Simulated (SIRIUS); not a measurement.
A run of SIRIUS 7.10.0:

sirius.json

```json
{
  "control": {
    "processing_unit": "cpu",
    "verbosity": 2,
    "num_bands_to_print": 20,
    "print_forces": true,
    "print_stress": true
  },
  "parameters": {
    "electronic_structure_method": "pseudopotential",
    "xc_functionals": ["XC_GGA_X_PBE", "XC_GGA_C_PBE"],
    "gk_cutoff": 9.3,
    "pw_cutoff": 18.6,
    "ngridk": [4, 4, 2],
    "shiftk": [0, 0, 0],
    "smearing": "fermi_dirac",
    "smearing_width": 0.0018374661,
    "num_bands": 20,
    "num_mag_dims": 0,
    "num_dft_iter": 100,
    "energy_tol": 1e-08,
    "density_tol": 1e-06
  },
  "iterative_solver": {
    "type": "davidson",
    "min_tolerance": 1e-09,
    "tolerance_scale": [0.1, 0.25]
  },
  "mixer": {
    "type": "anderson",
    "beta": 0.7,
    "max_history": 8
  },
  "settings": {
    "tol_ne": 1e-10,
    "pseudo_grid_cutoff": 6.5
  },
  "unit_cell": {
    "lattice_vectors": [
      [6.659785677441, -0.050471617919, 0.006448917167],
      [-3.373602534685, 5.749559348575, 0.019213204557],
      [0.011428742348, 0.045915450438, 11.529813972126]
    ],
    "atom_coordinate_units": "lattice",
    "atom_types": ["Ti", "Se", "S"],
    "atom_files": {
      "Ti": "Ti.json",
      "S": "S.json",
      "Se": "Se.json"
    },
    "atoms": {
      "Ti": [
        [0.33414643, 0.66638873, 0.98710478]
      ],
      "Se": [
        [0.66634862, 0.33230617, 0.24375724]
      ],
      "S": [
        [0.99950495, 0.0013051, 0.76913896]
      ]
    }
  }
}
```

Potentials or basis: SG15 1.2 PBE (norm-conserving).

Command:

```bash
$ upf_to_json Ti_ONCV_PBE-1.2.upf
$ upf_to_json S_ONCV_PBE-1.2.upf
$ upf_to_json Se_ONCV_PBE-1.2.upf
$ OMP_NUM_THREADS=1 sirius.scf --input=sirius.json --output=out.json --task=0
```

Hardware: 1 thread of Arm Neoverse V1, on a shared host.

**Question.** Estimate the wall time of this run.

**Answer.** It took 99 s on 1 thread of Arm Neoverse V1 (shared host), peak memory 0.4 GiB. Counts: scf iterations 12, k points 20, plane waves 5929, bands 20.
